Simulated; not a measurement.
The system is TlBiSe2.

```
CELL_PARAMETERS angstrom
2.14116 1.23620 7.58498
-2.14116 1.23620 7.58498
0.00000 -2.47240 7.58498
ATOMIC_POSITIONS crystal
Bi 0.00000 0.00000 0.00000
Tl 0.50000 0.50000 0.50000
Se 0.26120 0.26120 0.26120
Se 0.73880 0.73880 0.73880
```

The cell comes from a database or a generator and needn't be the stable form of this composition.

```yaml
Program: an electronic-structure code
Task: relaxation of cell and atoms
Functional: PBE
Potentials_or_basis: built-in PAW
Cutoff: "420 eV (not typed: the program's choice for these potentials)"
k_mesh: 7 × 7 × 7
Occupations: fermi-dirac, width 0.05 eV
Spin: no spin polarisation
```

At the start: volume 30.12 Å³/atom.

How do energy, volume and symmetry change on relaxing?

It ends after 5 steps and the volume is 30.78 Å³/atom (+2.2 %); space group R-3m (No. 166, to 0.05 Å).

Step by step:
```tsv
step	energy change (eV)	largest force (eV/Å)	volume (Å³)
1	0.0000	0.0988	120.46
2	-0.0021	0.1715	124.01
3	-0.0080	0.0048	123.28
4	-0.0081	0.0006	123.11
5	-0.0085	0.0006	123.11
```

Final structure:
```
CELL_PARAMETERS angstrom
2.15861 1.24628 7.62717
-2.15861 1.24628 7.62717
0.00000 -2.49255 7.62717
ATOMIC_POSITIONS crystal
Bi 0.00000 0.00000 0.00000
Tl 0.50000 0.50000 0.50000
Se 0.26115 0.26115 0.26115
Se 0.73885 0.73885 0.73885
```

Caveat: the plane-wave basis is chosen anew once the cell has moved, so the energies of steps on either side of that aren't comparable.

Run time: the PBE cell relaxation behind this (4 atoms in its input) took 58 s (wall time) on 2 threads of AMD EPYC (Zen 3), with a peak memory of 0.55 GiB. The command was `dft run input.yaml --threads 2 --pin off --max-ram 5632MiB --backend cpu --events-out ev --progress --plain --runs-dir out`. The host was shared, so the time is rough. The program was a development build.
